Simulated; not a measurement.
# Notes on LiInO₂

```
CELL_PARAMETERS angstrom
0.00000 4.39823 0.00000
4.39823 0.00000 0.00000
2.19911 2.19911 -4.69559
ATOMIC_POSITIONS crystal
In 0.00000 0.00000 0.00000
In 0.75000 0.25000 0.50000
Li 0.50000 0.50000 0.00000
Li 0.25000 0.75000 0.50000
O 0.25000 0.25000 0.50000
O 0.00000 0.50000 0.00000
O 0.50000 0.00000 0.00000
O 0.75000 0.75000 0.50000
```

Method: PBE, no spin polarisation; PAW, plane waves to 420 eV, 7×7×7 Γ-centred mesh, fermi-dirac occupations (width 0.0512 eV), atoms fixed.

- Stress: The pressure is -5.1 GPa (compression positive), so with the atoms held at these fractions the cell would first shrink; the forces are large, so a full relaxation may end otherwise. The principal stresses -8.7, -3.3, -3.3 GPa differ, so its shape would change too.
- Charges: Bader charges in e: Li +0.89, In +1.77, O -1.33. In the mean In gives up most and O takes most.
- Electronic structure: The gap is 1.40 eV, indirect (the least direct gap found is 1.75 eV). A semilocal functional usually gives too small a gap.
- Forces: The largest is on O5 (and as large on other atoms): 0.84 eV/Å, components (0.00, 0.00, -0.84). It makes 90° with the line to a nearest neighbour, In2 at 2.20 Å.
- Formation energy: -1.66 eV an atom against the elements' usual phases (free molecules for gases, crystals otherwise, with no correction for O₂ or N₂), so it is bound against them; other compounds may still compete. Relaxing would lower it.

Origin: a database entry at a rescaled volume.

The run behind this (8 atoms in its input) took 47 s (wall time) on one thread (processor not recorded). The program was a development build.
